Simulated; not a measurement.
AsP:

```
CELL_PARAMETERS angstrom
1.84263 1.06384 3.32627
-1.84263 1.06384 3.32627
0.00000 -2.12769 3.32627
ATOMIC_POSITIONS crystal
As 0.77252 0.77252 0.77252
P 0.22748 0.22748 0.22748
```

The cell comes from a database or a generator and needn't be the stable form of this composition.

Base run:

* Program: an electronic-structure code
* Functional: HSE06 form with a typed share of exact exchange
* Potentials or basis: built-in PAW
* Cutoff: 420 eV
* Density cutoff: 1680 eV
* k mesh: 5 × 5 × 5
* Occupations: fermi-dirac, width 0.05 eV
* Spin: no spin polarisation

Its results: band gap on the k mesh 0.51 eV, indirect (least direct gap 1.04 eV); largest force 0.531 eV/Å.

Question: The run is repeated on the same cell with these changes: screening (1/å) from 0.15 to 0.2. What comes out?

Answer: Band gap on the k mesh 0.46 eV, indirect (least direct gap 0.99 eV); largest force 0.515 eV/Å.

Caveats: odd divisions of the mesh miss points on the zone boundary, where band edges often lie, so the gap on the mesh can be too wide; the PAW data sets come from PBE, with cores solved anew for the run's functional, which leaves a small shift of forces and pressure.

A k mesh can miss the band edges.

Not every run made on this cell is shown here.

Two timed runs behind this (inputs of 2 atoms) took 10 s of wall time each, on 2 threads of Intel Xeon 6975P-C (Granite Rapids). Launch command: `dft run input.yaml --threads 2 --pin off --max-ram 5632MiB --backend cpu --events-out ev --progress --plain --runs-dir out`. The hosts were shared with other jobs. The program was a development build.
